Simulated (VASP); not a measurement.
WS2, 9 atoms in the cell. The cell holds a slab with vacuum, 9 atoms: a = 3.156 Å, b = 3.156 Å, c = 33.625 Å, α = 90.00°, β = 90.00°, γ = 120.00°. 

```yaml
Program: VASP 6.6.1
Task: relaxation of cell and atoms
Functional: PBE
Dispersion: D3(BJ)
Potentials_or_basis: VASP PAW PBE potentials, release 64 (S, W_sv)
Cutoff: 600 eV
k_mesh: 12 × 12 × 1
Occupations: gaussian, width 0.03 eV
Spin: no spin polarisation
Further_INCAR_settings: ALGO = Normal; EDIFF = 1e-07; IBRION = 2; EDIFFG = -0.005; NSW = 90; ISIF = 3
```

Potentials or basis: VASP PAW PBE potentials, release 64 (S, W_sv).

Command:

```console
$ cat potpaw_PBE.64/S/POTCAR potpaw_PBE.64/W_sv/POTCAR > POTCAR
$ mpirun -np 4 vasp_std > vasp.out
```

Hardware: 4 MPI ranks on Intel(R) Xeon(R) 6975P-C (Granite Rapids), with other jobs on the host.

Problem. Estimate the wall time of this run.

Solution. Wall time 4.1 min on 4 MPI ranks on Intel(R) Xeon(R) 6975P-C (Granite Rapids) (shared host), peak memory 0.69 GiB a rank. Counts: scf iterations 50, k points 19, ion steps 3.
